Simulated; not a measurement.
All cells below were computed with r2SCAN (plane-wave PAW, no spin polarisation, atoms fixed as given).

Problem. Rank them by band gap on the k mesh, smallest first (a metal counts as zero).
A.
AgBiSe2 (500 eV, 7×7×7 mesh on the cell that ran, as a rule the primitive one, fermi-dirac 0.0508 eV)
```
Ag Bi Se
1.0
     7.02142    0.00000    0.00000
     5.78654    3.97698    0.00000
     5.78654    1.79677    3.54796
Ag Bi Se
1 1 2
Direct
  0.00000 0.00000 0.00000
  0.50000 0.50000 0.50000
  0.26000 0.26000 0.26000
  0.74000 0.74000 0.74000
```
B.
K2NaAlF6 (500 eV, 6×6×6 mesh on the cell that ran, as a rule the primitive one, fermi-dirac 0.1 eV)
```cif
data_structure
_symmetry_space_group_name_H-M 'Fm-3m'
_symmetry_Int_Tables_number 225
_cell_length_a 8.0221
_cell_length_b 8.0221
_cell_length_c 8.0221
_cell_angle_alpha 90.000
_cell_angle_beta 90.000
_cell_angle_gamma 90.000
_cell_volume 516.25
loop_
_atom_site_label
_atom_site_type_symbol
_atom_site_symmetry_multiplicity
_atom_site_Wyckoff_symbol
_atom_site_fract_x
_atom_site_fract_y
_atom_site_fract_z
_atom_site_occupancy
K1 K 8 c 0.25000 0.75000 0.75000 1
Na1 Na 4 b 0.50000 0.00000 0.00000 1
Al1 Al 4 a 0.00000 0.00000 0.00000 1
F1 F 24 e 0.22250 0.00000 0.00000 1
```
C.
La (500 eV, 11×11×11 mesh on the cell that ran, as a rule the primitive one, fermi-dirac 0.0844 eV)
```
La
1.0
     0.00000    2.58232    2.58232
     2.58232    0.00000    2.58232
     2.58232    2.58232    0.00000
La
1
Direct
  0.00000 0.00000 0.00000
```

Solution. C (metal), A (0.69 eV), B (8.34 eV).

Origins: K2NaAlF6, a database entry at a rescaled volume; La, a known structure type with other elements, at an estimated volume; AgBiSe2, a database entry at a rescaled volume. Caveats for one or more cells: many states at the Fermi level without spin polarisation, so a magnetic state may lie lower; an odd or shifted mesh can miss the band edges, so this level's true gap may be smaller; no spin-orbit coupling, which can shift this gap by tenths of an eV.

Cost: 3 timed runs behind this took 8.6 to 83 s of wall time each, on one thread (processor not recorded). The program was a development build.
